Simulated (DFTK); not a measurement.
**ZrS2 in DFTK: convergence with smearing width**

The system is ZrS2.

```
Zr S
1.0
     3.65387    0.03031   -0.01964
    -1.80068    3.24620    0.02579
    -0.03214    0.03019    5.98307
Zr S
1 2
Direct
  0.00000 0.00000 0.00000
  0.33333 0.66667 0.23791
  0.66667 0.33333 0.76209
```

The cell is a database's computed one.

The cell isn't the ideal one: cell strained at random.

- Program: DFTK 0.8.2
- Task: convergence study
- Functional: PBE
- Potentials or basis: dojo.nc.sr.pbe.v0_4_1.standard.upf (PBE)
- Cutoff: 898 eV
- k mesh: 4 × 4 × 2
- Occupations: gaussian, width 0.5 eV
- Spin: no spin polarisation

These are the settings of the first run; the series varies smearing width, with any setting tied to it.

Hardware: 1 thread of Intel(R) Xeon(R) Platinum 8259CL CPU @ 2.50GHz (Skylake/Cascade Lake), on a shared host.

Q: The values tried are 0.5 eV, 0.3 eV, 0.2 eV, 0.1 eV, 0.05 eV, 0.025 eV, 0.01 eV, loosest first. From which on does the energy stay within 1 meV/atom of the tightest run that finished?

A: From 0.3 eV on.

```csv
smearing width,"energy less the tightest run, at zero smearing (meV/atom)",largest force (eV/Å),gap on the mesh (eV),SCF cycles
0.5 eV,2.94,0.297,1.042,11
0.3 eV,0.17,0.289,1.030,11
0.2 eV,0.00,0.288,1.029,11
0.1 eV,0.00,0.288,1.029,11
0.05 eV,0.00,0.288,1.029,11
0.025 eV,0.00,0.288,1.029,11
0.01 eV,0.00,0.288,1.029,12
```

Against the tightest run, the largest force stays within 0.005 eV/Å from 0.3 eV on; the gap on the mesh stays within 0.01 eV from 0.3 eV on. The tightest run that finished is the yardstick and may itself not be fully converged.

Caveat, for the tightest run too: the k mesh is coarse (spacing up to 0.53 Å⁻¹), so the values aren't converged.

Time and hardware: 7 timed runs behind this took 75 s to 1.7 min of wall time each (median 82 s), on one thread of Intel Xeon Platinum 8259CL (Skylake/Cascade Lake). Launch command: `julia --threads=1 run.jl`. The machines were shared with other jobs, which can slow a run.
